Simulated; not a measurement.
# CdO (Monteponite) (Fm-3m): further runs, part 2 of 2

The steps go on from the part before.

## (4) Relaxation of cell and atoms, PBE+D4

Input file input.yaml:

```yaml
crystal:
  lattice:
    - [0.0, 2.3495, 2.3495]
    - [2.3495, 0.0, 2.3495]
    - [2.3495, 2.3495, 0.0]
  atoms:
    - { symbol: Cd, position: [0.0, 0.0, 0.0] }
    - { symbol: O, position: [0.5, 0.5, 0.5] }
hamiltonian:
  xc: pbe
  pseudopotentials: { kind: paw }
  dispersion: d4
kpoints:
  mp_grid: { grid: [10, 10, 10] }
scf:
  occupations: { method: fermi_dirac, width: 0.05 }
output:
  forces: true
  stress: true
relax:
  f_tol: 0.01
  max_steps: 40
  cell: { stress_tol: 0.05 }
```

Potentials or basis: built-in PAW.

The run is started by

```console
> dft run input.yaml --threads 2 --pin off --max-ram 5632MiB --backend cpu --events-out ev --progress --plain --runs-dir out
```

Output:

```text
Warning: RAYON_NUM_THREADS=2 ignored (pool sized by the plan → 2); use --threads N
Engine: dft, aarch64-unknown-linux-gnu
Pseudopotentials: kind: paw
Pseudopotential: Cd, paw, valence charge 20, recommended cutoff 420 eV (normal), Cd.paw
Pseudopotential: O, paw, valence charge 6, recommended cutoff 420 eV (normal), O.paw
Functional definition: PBE
  parameter kappa = 0.804
  parameter beta = 0.06672455060314922
  exchange = pbe_x(kappa = kappa, mu = beta*pi^2/3)
  correlation = pbe_c(beta = beta)
Crystal: 2 atoms, lattice volume = 25.939 Å³
Basis set: ecut = 420 eV, 531 PW (Γ), exchange–correlation on 48×48×48 points (8 copies of the dense FFT grid, shifted against one another)
Bands: 17, of which v1, the nominal top of the filled ones, is band 13 counted from 1 (12 counted from 0)
Symmetry: 48 space group operations
Space group: Fm-3m (ITA 225), of the structure as read, at distance tolerance 3.0e-5 Å
k-points: 47 of 1000
Non-local potential: Cd, projectors of the file, l = 0: 3, l = 1: 2, l = 2: 2, l = 3: 1
Non-local potential: O, projectors of the file, l = 0: 2, l = 1: 2, l = 2: 1
PAW form: soft (Blöchl's): semilocal exchange-correlation on the pseudo side does not see the compensation charge
PAW one-centre angular grid: Cd, 590 points (default); XC on 64 Gauss nodes
PAW one-centre angular grid: O, 110 points (default); XC on 64 Gauss nodes
Initial density: superposition of atomic densities (neutral atoms: chi_scale 0, normalization atom), corrected by the library's trained network
Initial wavefunctions: pseudopotential atomic-orbital guess
Functional: x = pbe(κ = 0.804, μ = 0.2195149727645171), c = pbe(β = 0.06672455060314922)
SCF iter   1: F=—  HF=-8822.047297 eV  |F-HF|=—  |Δ(HF+E_count)|=         —  Δρ=1.08e-3  dr2=1.64e-4  ethr=1.77e-3  ⟨swp⟩=5.3  Hψ=3574  notcnv=0
preconditioner: auto → none  [insulator: Δε(μ)=0.613 eV  Ē_g=15.449 eV  σ=0.050 eV  W_gap=0.96  n_scr=14 (ndim 8)  ℏωp=30.9 eV  f_vac=0.000  D(μ)=0.04/eV (n_scr^D=0)  ε∞_Penn≈5.0]
SCF iter   2: F=—  HF=-8822.047666 eV  |F-HF|=—  |Δ(HF+E_count)|=   3.68e-4  Δρ=3.66e-4  dr2=1.02e-5  ethr=6.30e-7  ⟨swp⟩=2.7  Hψ=1771  notcnv=0
SCF iter   3: F=—  HF=-8822.047711 eV  |F-HF|=—  |Δ(HF+E_count)|=   4.50e-5  Δρ=1.73e-4  dr2=2.09e-6  ethr=3.91e-8  ⟨swp⟩=2.0  Hψ=1258  notcnv=0
iter 4 did not close the SCF: its close was put off for the readings that it lacked (scf_convergence_deferred on its scf_iter line)
SCF iter   4: F=-8822.047720 eV  HF=-8822.047720 eV  |F-HF|=5.24e-8  |Δ(HF+E_count)|=   9.46e-6  Δρ=1.79e-5  dr2=3.86e-8  ethr=8.02e-9  ⟨swp⟩=2.0  Hψ=1223  notcnv=0
iter 5 did not close the SCF: its close was put off for the readings that it lacked (scf_convergence_deferred on its scf_iter line)
SCF iter   5: F=-8822.047720 eV  HF=-8822.047720 eV  |F-HF|=1.38e-9  |Δ(HF+E_count)|=   6.70e-8  Δρ=2.54e-6  dr2=6.48e-10  ethr=1.48e-10  ⟨swp⟩=2.0  Hψ=1223  notcnv=0
SCF iter   6: F=-8822.047720 eV  HF=-8822.047720 eV  |F-HF|=7.28e-12  |Δ(HF+E_count)|=   1.45e-9  Δρ=3.42e-7  dr2=2.60e-11  ethr=2.49e-12  ⟨swp⟩=1.0  Hψ=2141  notcnv=0
SCF 1 converged in 6 iterations: F = -8822.047720 eV  dr2 = 2.60e-11
relax step   1: F+E_penalty+E_count = -8822.04772026 eV  Δ(F+E_penalty+E_count) = +0.000e0 eV  max|allowed force component| = 1.440e-29 eV/Å  Δτ_max = 0.0000 Å  P = +2.493 GPa  Ω = 25.939 Å³  (6 SCF iters, dr2 threshold 1.00e-7 eV, accepted)
Crystal: 2 atoms, lattice volume = 26.480 Å³
Initial density: handed on by an earlier stage of this run
Initial wavefunctions: those handed on with the density
iter 1 solved again at ethr=2.22e-6 eV; its pass at ethr=3.10e-3 eV (dr2=5.78e-4 eV) is discarded
[... 44 lines left out ...]
iter 5 did not close the SCF: its close was put off for the readings that it lacked (scf_convergence_deferred on its scf_iter line)
SCF iter   5: F=-8822.051182 eV  HF=-8822.051182 eV  |F-HF|=1.82e-12  |Δ(HF+E_count)|=  2.36e-11  Δρ=1.06e-7  dr2=1.25e-12  ethr=1.00e-12  ⟨swp⟩=1.7  Hψ=987  notcnv=0
SCF iter   6: F=-8822.051182 eV  HF=-8822.051182 eV  |F-HF|=3.64e-12  |Δ(HF+E_count)|=    0.00e0  Δρ=5.53e-9  dr2=2.78e-15  ethr=1.00e-12  ⟨swp⟩=1.0  Hψ=1786  notcnv=0
SCF 5 converged in 6 iterations: F = -8822.051182 eV  dr2 = 2.78e-15
relax step   5: F+E_penalty+E_count = -8822.05118221 eV  Δ(F+E_penalty+E_count) = +3.960e-5 eV  max|allowed force component| = 6.377e-30 eV/Å  Δτ_max = 0.0000 Å  P = +0.001 GPa  Ω = 26.402 Å³  energy of the carried Pulay correction = -4.255e-5 eV  (6 SCF iters, dr2 threshold 1.23e-8 eV, accepted)
iter 1 solved again at ethr=7.93e-9 eV; its pass at ethr=3.10e-3 eV (dr2=2.06e-6 eV) is discarded
SCF iter   1: F=—  HF=-8822.051182 eV  |F-HF|=—  |Δ(HF+E_count)|=         —  Δρ=7.10e-7  dr2=4.04e-11  ethr=7.93e-9  ⟨swp⟩=3.1  Hψ=5733  notcnv=0
eigensolver tolerance schedule: the retry pair's looser diagonalisation over-reported the residual by 51091.60 of it (diagonalisation noise at 0.15 of the residual, at the tolerance the schedule requests for it); recorded, not acted on — ethr = c·dr2/N_el stays at c = 1.0e-1
preconditioner: auto → none  [insulator: Δε(μ)=0.585 eV  Ē_g=15.306 eV  σ=0.050 eV  W_gap=0.96  n_scr=14 (ndim 8)  ℏωp=30.7 eV  f_vac=0.002  D(μ)=0.04/eV (n_scr^D=0)  ε∞_Penn≈5.0]
SCF iter   2: F=—  HF=-8822.051182 eV  |F-HF|=—  |Δ(HF+E_count)|=   3.43e-7  Δρ=4.53e-7  dr2=2.41e-11  ethr=1.00e-12  ⟨swp⟩=2.4  Hψ=1474  notcnv=0
iter 3 did not close the SCF: its close was put off for the readings that it lacked (scf_convergence_deferred on its scf_iter line)
SCF iter   3: F=-8822.051182 eV  HF=-8822.051182 eV  |F-HF|=3.64e-12  |Δ(HF+E_count)|=  3.64e-12  Δρ=2.59e-7  dr2=6.25e-12  ethr=1.00e-12  ⟨swp⟩=1.0  Hψ=799  notcnv=0
iter 4 did not close the SCF: its close was put off for the readings that it lacked (scf_convergence_deferred on its scf_iter line)
SCF iter   4: F=-8822.051182 eV  HF=-8822.051182 eV  |F-HF|=0.00e0  |Δ(HF+E_count)|=  3.64e-12  Δρ=1.67e-7  dr2=2.28e-12  ethr=1.00e-12  ⟨swp⟩=1.0  Hψ=799  notcnv=0
iter 5 did not close the SCF: its close was put off for the readings that it lacked (scf_convergence_deferred on its scf_iter line)
SCF iter   5: F=-8822.051182 eV  HF=-8822.051182 eV  |F-HF|=3.64e-12  |Δ(HF+E_count)|=  1.82e-12  Δρ=1.21e-7  dr2=1.18e-12  ethr=1.00e-12  ⟨swp⟩=1.0  Hψ=799  notcnv=0
iter 6 did not close the SCF: its close was put off for the readings that it lacked (scf_convergence_deferred on its scf_iter line)
SCF iter   6: F=-8822.051182 eV  HF=-8822.051182 eV  |F-HF|=1.82e-12  |Δ(HF+E_count)|=  1.82e-12  Δρ=8.00e-8  dr2=5.14e-13  ethr=1.00e-12  ⟨swp⟩=1.0  Hψ=799  notcnv=0
SCF iter   7: F=-8822.051182 eV  HF=-8822.051182 eV  |F-HF|=0.00e0  |Δ(HF+E_count)|=  1.82e-12  Δρ=4.09e-8  dr2=1.34e-13  ethr=1.00e-12  ⟨swp⟩=2.1  Hψ=2403  notcnv=0
SCF 6 converged in 7 iterations: F = -8822.051182 eV  dr2 = 1.34e-13
relax step   6: F+E_penalty+E_count = -8822.05118221 eV  Δ(F+E_penalty+E_count) = -3.638e-12 eV  max|allowed force component| = 6.377e-30 eV/Å  Δτ_max = 0.0000 Å  P = +0.002 GPa  Ω = 26.402 Å³  stress off target by 2.37e-3 GPa  SCF on the basis re-selected at this cell (its energy is not comparable with the rows above)  (7 SCF iters)
basis re-selected at this cell: Δ(F+E_penalty+E_count) = -3.638e-12 eV, ΔP = +0.001 GPa vs the last step (what re-selecting the basis moved, of the pressure what is left beyond the Pulay correction that the steps carried, after the strain that the cell walked since its last selection, with what the two solves' SCF thresholds leave and, on support functions, any second-order correction that the steps lacked; it is no measure of the basis error at this ecutwfc). This SCF's stress stands 2.37e-3 GPa from its target on what of the cell is left free (relax.cell.stress_tol is 5.00e-2 GPa) and its largest allowed force component is 6.38e-30 eV/Å (relax.f_tol is 1.00e-2 eV/Å): within both
SCF converged after 7 iterations
Free energy (F): -8822.051182 eV
Harris-Foulkes:  -8822.051182 eV  (|F-HF|=0.00e0)
Internal energy: -8822.050641 eV  (E = F + TS)
E sigma→0 (E₀):  -8822.050912 eV
Entropy (-TS):   -0.000541 eV (-0.270 meV/atom)
Fermi energy:    12.509856 eV
--- Per-component energies (eV) ---
  E_band       = -360.066769
  E_kinetic    = 679.513931
  E_local      = -3067.277321  (includes V_loc(G=0)·N_el)
  E_nonlocal   = 83.814133
  E_hartree    = 1418.991484
  E_xc         = -250.160642
  E_vxc        = -315.358910  (∫ρ·V_xc dr)
  E_paw        = -4243.054809  (= ΣΔE_a)
  E_vpaw       = -578.743933  (= ΣTr[D̂ρ^β])
  E_aug_tail   = 0.002352  (compensation charges beyond the density's cutoff)
  E_ewald      = -3443.262415
  E_disp       = -0.617354  (pairwise vdW)
  E_smearing   = -0.000541  (= −TS)
  E_closure    = 0.000000  (closes the sum)
  Σ components = -8822.051182   (vs F -8822.051182, Δ=0.00e0)
--- Forces (eV/Å), atoms counted from 1 ---
  atom   1  Cd    -0.00000000     0.00000000     0.00000000
  atom   2  O      0.00000000     0.00000000     0.00000000
  max |Σ_I F_I| component: 1.04e-29 eV/Å
--- Stress (GPa, compression-positive) ---
        0.002372       0.000000      -0.000000
        0.000000       0.002372       0.000000
       -0.000000       0.000000       0.002372
  P = ⅓ Tr σ = 0.0024 GPa (0.024 kbar)
--- Relaxed structure (4 steps of the walk, 4 accepted, 2 SCFs on fresh bases) ---
  F+E_penalty+E_count = -8822.05118221 eV   max|allowed force component| = 6.377e-30 eV/Å   (the final SCF, on the basis selected at the relaxed cell)
  cell:  # Å, volume = 26.4015 Å³
    - [2.961684994120561e-34, 2.3633773415503483, 2.3633773415503483]
    - [2.3633773415503483, 1.1464587074015073e-34, 2.3633773415503483]
    - [2.3633773415503483, 2.3633773415503483, -2.770608542886977e-34]
  atoms:
    - { symbol: Cd, position: [2.1346850665346386e-37, -5.336712666133766e-37, -1.1740767865374642e-36] }
    - { symbol: O, position: [0.5, 0.5, 0.5] }
```

Run time: 5.3 s. Hardware: 2 threads of Arm Neoverse V1, shared host; peak memory 0.3 GiB.

What came out:

```
Free energy                            : -8822.0512 eV
Relaxed volume                         : 13.20 Å³/atom
Relaxed cell                           : a = 3.342 Å, b = 3.342 Å, c = 3.342 Å, α = 60.00°, β = 60.00°, γ = 60.00°
Space group after relaxing (to 0.05 Å) : Fm-3m (No. 225)
Energy gained by relaxing              : 1.7 meV/atom
Ionic steps                            : 6
Pressure after relaxing                : 0.0 GPa
```

Step by step:
```
step  energy change (eV)  largest force (eV/Å)  volume (Å³)
   1              0.0000                0.0000        25.94
   2             -0.0015                0.0000        26.48
   3             -0.0020                0.0000        26.39
   4             -0.0035                0.0000        26.39
   5             -0.0035                0.0000        26.40
   6             -0.0035                0.0000        26.40
```

Final structure:
```cif
data_structure
_symmetry_space_group_name_H-M 'P 1'
_symmetry_Int_Tables_number 1
_cell_length_a 3.3423
_cell_length_b 3.3423
_cell_length_c 3.3423
_cell_angle_alpha 60.000
_cell_angle_beta 60.000
_cell_angle_gamma 60.000
_cell_volume 26.40
loop_
_atom_site_label
_atom_site_type_symbol
_atom_site_fract_x
_atom_site_fract_y
_atom_site_fract_z
_atom_site_occupancy
Cd1 Cd 0.00000 0.00000 0.00000 1
O1 O 0.50000 0.50000 0.50000 1
```

Caveat: the plane-wave basis is chosen anew once the cell has moved, so the energies of steps on either side of that aren't comparable; the pressure holds a Pulay correction of +0.5 GPa for the finite cutoff.

## (5) Overview

```csv
task,level,cell,smearing,pressure (GPa),relaxed volume (Å³/atom)
single point,PBE,as given,gaussian 0.028 eV,6.1,-
relaxation of cell and atoms,PBE+D3(BJ),relaxed,fermi-dirac 0.05 eV,0.0,13.20
relaxation of cell and atoms,PBE+D4,relaxed,fermi-dirac 0.05 eV,0.0,13.20
```

Alike in all rows: potentials or basis built-in PAW; no spin polarisation; k mesh 10 × 10 × 10; cutoff (eV) 420.

Caveats: the plane-wave basis is chosen anew once the cell has moved, so the energies of steps on either side of that aren't comparable (some runs); this crystal is a semiconductor, whose small gap the functional closes, so the metal is an error of the method (some runs).

Total energies depend on the potentials used, so only differences within one code and one set of settings carry meaning.
